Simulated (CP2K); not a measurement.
Runs of CP2K 2026.2 on Mo2C. It takes space group P-3m1 (No. 164, trigonal). Conventional cell: a = 3.056 Å, b = 3.056 Å, c = 4.639 Å, α = 90.00°, β = 90.00°, γ = 120.00°. Mo (site symmetry 3m) is surrounded by 3 C at 2.11 Å. C (site symmetry -3m) is surrounded by 6 Mo at 2.11 Å. The cell comes from a database or a generator and needn't be the stable form of this composition.

```tsv
task	level	potentials or basis	cell	smearing	EPS_DEFAULT	NGRIDS	points a segment of the path (NPOINTS)	bands added on the path	gap on the mesh (eV)	pressure (GPa)	largest force (eV/Å)
single point	PBEsol	POTENTIAL_UZH Mo GTH-PBE-q14, C GTH-PBE-q4; TZVP-MOLOPT-PBE-GTH basis	as given	fermi-dirac 0.05 eV	1.0E-10	5	-	-	none	-2.1	0.12
band structure	LDA	GTH_POTENTIALS Mo GTH-PADE-q14, C GTH-PADE-q4; TZVP-MOLOPT-PBE-GTH basis	as given	fermi-dirac 0.05 eV	1.0E-9	5	8	6	none	-8.6	0.03
single point	PBEsol	POTENTIAL_UZH Mo GTH-PBE-q14, C GTH-PBE-q4; TZVP-MOLOPT-PBE-GTH basis	atoms moved at random, drawn with an rms of 0.05 Å	fermi-dirac 0.05 eV	1.0E-10	4	-	-	none	-4.2	0.89
band structure	PBEsol	POTENTIAL_UZH Mo GTH-PBE-q14, C GTH-PBE-q4; TZVP-MOLOPT-PBE-GTH basis	as given	fermi-dirac 0.01 eV	1.0E-9	5	8	6	none	-2.1	(a)
```

Alike in all rows: no spin polarisation; k mesh 10 × 10 × 6.

Task: Estimate the missing entries.

Result: (a) 0.10.

Caveats: the basis of atomic orbitals isn't converged, which shifts pressures, moduli and gaps; the potentials were made for another functional, which shifts forces and pressure (some runs).

A k mesh can miss the band edges, and the runs leave out spin-orbit coupling on Mo.

A gap of «none» marks a metal or a gap under the smearing width.

Wall-clock times with 3 atoms in the input: LDA band structure, 1.9 min; PBEsol band structure, 2.6 min; PBEsol single point (2 runs), 3.4 min each. They ran on one thread of Arm Neoverse V1. Launch command of the longest: `OMP_NUM_THREADS=1 cp2k.psmp -i mo2c_scf.inp -o mo2c_scf.out`. Each time covers all that its run computed. The hosts were shared, so the times are rough.
